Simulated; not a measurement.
Crystal: LaAs.

```
La As
1.0
     0.00000    3.07550    3.07550
     3.07550    0.00000    3.07550
     3.07550    3.07550    0.00000
La As
1 1
Direct
  0.50000 0.50000 0.50000
  0.00000 0.00000 0.00000
```

Base run:

| Quantity | Value |
| --- | --- |
| Program | unnamed code |
| Functional | PBE |
| Potentials or basis | all-electron LAPW, scalar-relativistic |
| Cutoff | 149 eV (chosen from the basis error) |
| Basis error allowed | 0.003 eV/atom |
| k mesh | 5 × 5 × 5 |
| Occupations | fermi-dirac, width 0.04 eV |
| Spin | no spin polarisation |

Its results: pressure 1.6 GPa.

Question: The run is repeated on the same cell with these changes: basis error allowed from 0.003 eV/atom to 0.002 eV/atom; k mesh from 5 × 5 × 5 to 3 × 3 × 3. What comes out?

Answer: Pressure 2.3 GPa.

Caveats: some runs use coarse meshes; the k mesh is thin for a metal, which can move the energy by tens of meV per atom (some runs).

Time and hardware: of two timed runs behind this (PBE single point; inputs of 2 atoms), the shorter took 0.92 s of wall time and the longer 1.4 s, on 2 threads of Arm Neoverse V2. The hosts were shared with other jobs. The program was a development build.
